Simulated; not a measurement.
Sr3InRhO6, one structure, two calculations

Cell: a Materials Project structure (computed, not necessarily an observed phase) whose atoms were relaxed with PBE, the cell held.

```cif
data_Sr3InRhO6
_symmetry_space_group_name_H-M 'R-3c:H'
_symmetry_Int_Tables_number 167
_cell_length_a 9.7392
_cell_length_b 9.7392
_cell_length_c 11.5862
_cell_angle_alpha 90.000
_cell_angle_beta 90.000
_cell_angle_gamma 120.000
loop_
_atom_site_label
_atom_site_type_symbol
_atom_site_symmetry_multiplicity
_atom_site_Wyckoff_symbol
_atom_site_fract_x
_atom_site_fract_y
_atom_site_fract_z
Sr Sr 18 e 0.6667 0.7010 0.5833
In In 6 a 0.0000 0.0000 0.2500
Rh Rh 6 b 0.0000 0.0000 0.5000
O O 36 f 0.4876 0.8408 0.5524
```

One atom of each set is listed; the run and its k-mesh use a cell of 22 atoms with edges of 6.82, 6.82, 6.82 Å.

First run. The numbers come from a DFT calculation (PBE, plane waves and PAW, scalar-relativistic, 420 eV cutoff, Γ-centred 3×3×3 k-points, Fermi–Dirac smearing 0.02 eV).

| site | V_zz (10²¹ V/m²) | η |
| --- | --- | --- |
| Sr | 4.08 | 0.10 |
| In | -8.74 | 0.00 |
| Rh | 3.94 | 0.00 |
| O | -6.47 | 0.83 |

Second run. The same atoms and settings, except that the functional is r2SCAN and the cutoff is 500 eV.

Q: Given the first result, estimate the second.

A: 

```tsv
site	V_zz	η	change of V_zz
Sr	4.10	0.01	+0.02
In	-8.82	0.00	-0.08
Rh	3.28	0.00	-0.66
O	-6.39	0.82	+0.08
```

The largest change of V_zz is on Rh, from 3.94 to 3.28. In per cent, |V_zz| changes by 0 on Sr, +1 on In, -17 on Rh, -1 on O (all sites that start above 0.5).

Without spin–orbit coupling (the program notes it for In, Rh and Sr) the gradients can shift by some per cent, and by up to a factor of two, as the program warns. With these PAW files V_zz is typically within 2 to 3 % of all-electron values, but misses above 10 % occur on Rh.
For the second run: At this cell the principal stresses reach 5 GPa in size with r2SCAN, which can matter for small gradients.

Time and hardware: of two timed runs behind this (inputs of 22 atoms), the shorter took 31 s of wall time and the longer 38 s, on one thread of Intel Xeon 6975P-C (Granite Rapids). Launch command: `dft run input.yaml --threads 1 --pin off --max-ram 2560MiB --backend cpu --events-out ev --progress --plain --runs-dir out`. The hosts were shared with other jobs. The program was a development build.
